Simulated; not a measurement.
Li: the effect of target pressure

Li:

```
Li
1.0
    -1.75465    1.75465    1.75465
     1.75465   -1.75465    1.75465
     1.75465    1.75465   -1.75465
Li
1
Direct
  0.00000 0.00000 0.00000
```

Alike in all runs:

```yaml
Program: an electronic-structure code
Task: relaxation of cell and atoms
Functional: r2SCAN
Potentials_or_basis: built-in PAW
Cutoff: "500 eV (not typed: the program's choice for these potentials)"
k_mesh: 11 × 11 × 11
Occupations: fermi-dirac, width 0.05 eV
Spin: no spin polarisation
```

Each run relaxes the cell or the atoms first.

```tsv
target pressure	relaxed volume (Å³/atom)
0 GPa	20.98
2 GPa	18.56
5 GPa	16.33
10 GPa	14.15
20 GPa	?
30 GPa	10.39
```

Q: What does the run with target pressure 20 GPa give?

A: Relaxed volume 11.76 Å³/atom.

Worked out: In Murnaghan's law V^(-B') rises as a straight line in P. The other rows fit best with B' = 2.8, V0 = 21.06 Å³/atom and B0 = 14 GPa, which gives 11.73 Å³/atom at 20 GPa, against the run's 11.76.

Caveats: the plane-wave basis is chosen anew once the cell has moved, so the energies of steps on either side of that aren't comparable; the PAW data sets were made with another functional, which shifts forces and pressure a little; the volume moved by over 15 % (some runs).

Timing: 6 timed runs behind this (r2SCAN cell relaxation) took 3 to 5.8 s of wall time each (median 4.8 s), on 2 threads of Arm Neoverse V1. Launch command: `dft run input.yaml --threads 2 --pin off --max-ram 5632MiB --backend cpu --events-out ev --progress --plain --runs-dir out`. The hosts were shared with other jobs. The program was a development build.
